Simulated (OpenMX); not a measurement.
# TaS2 (P-3m1) in OpenMX: equation of state, part 2 of 2

OpenMX 3.8.5.

## Step 6: Single point, PBE, 17.85 Å³/atom (volume scaled by 0.94)

The input, TaS2.dat:

```
System.CurrrentDirectory             ./
System.Name                          TaS2
DATA.PATH                            ./DFT_DATA13
level.of.stdout                      1
level.of.fileout                     0
Species.Number                       2
<Definition.of.Atomic.Species
  Ta  Ta7.0-s3p2d2f1         Ta_PBE13
  S   S7.0-s2p2d1f1          S_PBE13
Definition.of.Atomic.Species>

Atoms.Number                         3
Atoms.SpeciesAndCoordinates.Unit     FRAC
<Atoms.SpeciesAndCoordinates
    1  Ta    0.0000000000    0.0000000000    0.0000000000   6.500  6.500
    2  S     0.6666666667    0.3333333333    0.7500000000   3.000  3.000
    3  S     0.3333333333    0.6666666667    0.2500000000   3.000  3.000
Atoms.SpeciesAndCoordinates>

Atoms.UnitVectors.Unit               Ang
<Atoms.UnitVectors
     3.2816134642    0.0000000000    0.0000000000
    -1.6408067321    2.8419606254    0.0000000000
     0.0000000000    0.0000000000    5.7403745971
Atoms.UnitVectors>

scf.XcType                           GGA-PBE
scf.SpinPolarization                 off
scf.ElectronicTemperature            580.226
scf.maxIter                          100
scf.EigenvalueSolver                 band
scf.Kgrid                            9 9 5
scf.Mixing.Type                      rmm-diisk
scf.Init.Mixing.Weight               0.05
scf.Min.Mixing.Weight                0.001
scf.Max.Mixing.Weight                0.3
scf.Mixing.History                   25
scf.Mixing.StartPulay                8
scf.criterion                        1.0e-8
MD.Type                              nomd
scf.Ngrid                            35 35 70
scf.energycutoff                     400.0
```

Potentials or basis: OpenMX 2013 PBE set, Ta7.0-s3p2d2f1, S7.0-s2p2d1f1, fixed grid of 35 × 35 × 70 points.

Launch:

```sh
openmx TaS2.dat -nt 1 > TaS2.std
```

TaS2.out:

```text
Required cutoff energy (Ryd) for 3D-grids = 416.4467
      Used cutoff energy (Ryd) for 3D-grids = 419.1814, 419.1814, 410.9772
  Num. of grids of a-, b-, and c-axes = 35, 35, 70

  Num.Grid1.    35
  Num.Grid2.    35
  Num.Grid3.    70

  Cell_Volume =    361.278587861843 (Bohr^3)
  GridVol     =      0.004213161374 (Bohr^3)
  Cell vectors (bohr) of the grid cell (gtv)
    gtv_a =  0.177181435651,  0.000000000000,  0.000000000000
    gtv_b = -0.088590717825,  0.153443624352,  0.000000000000
    gtv_c =  0.000000000000,  0.000000000000,  0.154967643719
    |gtv_a| =  0.177181435651
    |gtv_b| =  0.177181435651
    |gtv_c| =  0.154967643719

***********************************************************

***********************************************************
                  SCF history at MD= 1
***********************************************************

   SCF=   1  NormRD=  1.000000000000  Uele= -21.598295099471
   SCF=   2  NormRD=  1.157324216652  Uele= -21.639771522013
   SCF=   3  NormRD=  1.113463801264  Uele= -21.648198295039
   SCF=   4  NormRD=  0.586462839481  Uele= -21.755994013370
   SCF=   5  NormRD=  0.373372548616  Uele= -21.752092109373
   SCF=   6  NormRD=  0.254047967574  Uele= -21.732760891494
   SCF=   7  NormRD=  0.177398469270  Uele= -21.718327807447
   SCF=   8  NormRD=  0.125558161772  Uele= -21.708530024200
   SCF=   9  NormRD=  0.009508014972  Uele= -21.689341712006
[... 162 lines left out ...]
   sum over m      0.197708361  0.197708361   0.395416722   0.000000000
  s           2   -0.005871600 -0.005871600  -0.011743199   0.000000000
   sum over m     -0.005871600 -0.005871600  -0.011743199   0.000000000
   sum over m+mul  1.190189721  1.190189721   2.380379443   0.000000000
  px          0    0.994307302  0.994307302   1.988614604   0.000000000
  py          0    0.994292055  0.994292055   1.988584111   0.000000000
  pz          0    0.993711930  0.993711930   1.987423859   0.000000000
   sum over m      2.982311287  2.982311287   5.964622574   0.000000000
  px          1    0.089373362  0.089373362   0.178746724   0.000000000
  py          1    0.089345660  0.089345660   0.178691319   0.000000000
  pz          1    0.110308814  0.110308814   0.220617628   0.000000000
[... 77 lines left out ...]
  dxz         0    0.019763807  0.019763807   0.039527615   0.000000000
  dyz         0    0.019747575  0.019747575   0.039495150   0.000000000
   sum over m      0.116698480  0.116698480   0.233396959   0.000000000
   sum over m+mul  0.116698480  0.116698480   0.233396959   0.000000000
  f5z^2-3r^2  0    0.000910477  0.000910477   0.001820953   0.000000000
  f5xz^2-xr^2 0   -0.004000775 -0.004000775  -0.008001550   0.000000000
  f5yz^2-yr^2 0   -0.003976611 -0.003976611  -0.007953222   0.000000000
  fzx^2-zy^2  0    0.001296841  0.001296841   0.002593681   0.000000000
  fxyz        0    0.001286473  0.001286473   0.002572946   0.000000000
  fx^3-3*xy^2 0   -0.015232059 -0.015232059  -0.030464118   0.000000000
  f3yx^2-y^3  0   -0.005721711 -0.005721711  -0.011443423   0.000000000
   sum over m     -0.025437366 -0.025437366  -0.050874731   0.000000000
   sum over m+mul -0.025437366 -0.025437366  -0.050874731   0.000000000

***********************************************************
       xyz-coordinates (Ang) and forces (Hartree/Bohr)
***********************************************************

<coordinates.forces
  3
    1    Ta     0.00000   0.00000   0.00000  -0.000000000085  0.000000000000 -0.000000000001
    2     S     1.64081   0.94732   4.30528  -0.000047277490  0.000070492652 -0.048750270209
    3     S    -0.00000   1.89464   1.43509   0.000047277575 -0.000070492652  0.048750270209
coordinates.forces>

***********************************************************
       Fractional coordinates of the final structure
***********************************************************

     1     Ta     0.00000000000000   0.00000000000000   0.00000000000000
     2      S     0.66666666670000   0.33333333330000   0.75000000000000
     3      S     0.33333333330000   0.66666666670000   0.25000000000000
```

What came out:

| Item | Value |
| --- | --- |
| Free energy | -2450.5196 eV |
| Largest force | 2.507 eV/Å |
| Band gap on the k mesh | none (metal or under the smearing width) |
| Mulliken charges | Ta +0.43; S -0.22 e |

Caveat: Mulliken charges move with the basis; this functional lacks dispersion, which binds the layers, so the pressure and a relaxed spacing across them are unreliable; the basis of atomic orbitals isn't converged, which shifts pressures, moduli and gaps; forces of over 1 eV/Å show positions far from the minimum, so gaps and moduli don't describe the material at rest.

## Step 7: Single point, PBE, 20.12 Å³/atom (volume scaled by 1.06)

Edit TaS2.dat of step 6 so:

```diff
@@ -21,5 +21,5 @@
 <Atoms.UnitVectors
-     3.2816134642    0.0000000000    0.0000000000
-    -1.6408067321    2.8419606254    0.0000000000
-     0.0000000000    0.0000000000    5.7403745971
+     3.4157029551    0.0000000000    0.0000000000
+    -1.7078514776    2.9580855309    0.0000000000
+     0.0000000000    0.0000000000    5.9749311394
 Atoms.UnitVectors>
```

Launch:

```sh
openmx TaS2.dat -nt 1 > TaS2.std
```

The run converged. Its results:

| Item | Value |
| --- | --- |
| Free energy | -2450.9526 eV |
| Largest force | 0.362 eV/Å |
| Band gap on the k mesh | none (metal or under the smearing width) |
| Mulliken charges | Ta +0.52; S -0.26 e |

Caveat: Mulliken charges move with the basis; this functional lacks dispersion, which binds the layers, so the pressure and a relaxed spacing across them are unreliable; the basis of atomic orbitals isn't converged, which shifts pressures, moduli and gaps.

## Step 8: Equation of state, PBE

No new run: the results of the series are fitted here.

The run converged. Its results:

- Equilibrium volume: 20.36 Å³/atom (rough: see the caveat)
- Bulk modulus at fixed shape and positions: 120 GPa (rough)

Energy against volume, from the lowest point:
| volume (Å³/atom) | energy (meV/atom) |
| --- | --- |
| 17.845 | 144.35 |
| 18.225 | 100.14 |
| 18.605 | 65.05 |
| 18.984 | 38.21 |
| 19.364 | 18.89 |
| 19.744 | 6.34 |
| 20.123 | 0.00 |

Caveat: the minimum lies near or beyond the end of the volumes run; volumes in these bases differ from converged ones by about 1 %, for some elements by several; the cell was scaled at fixed shape and fractional positions, which overstates the stiffness of a crystal with free parameters, most of all of layers and chains; this functional lacks dispersion, which binds the layers, so the pressure and a relaxed spacing across them are unreliable; the basis of atomic orbitals isn't converged, which shifts pressures, moduli and gaps.
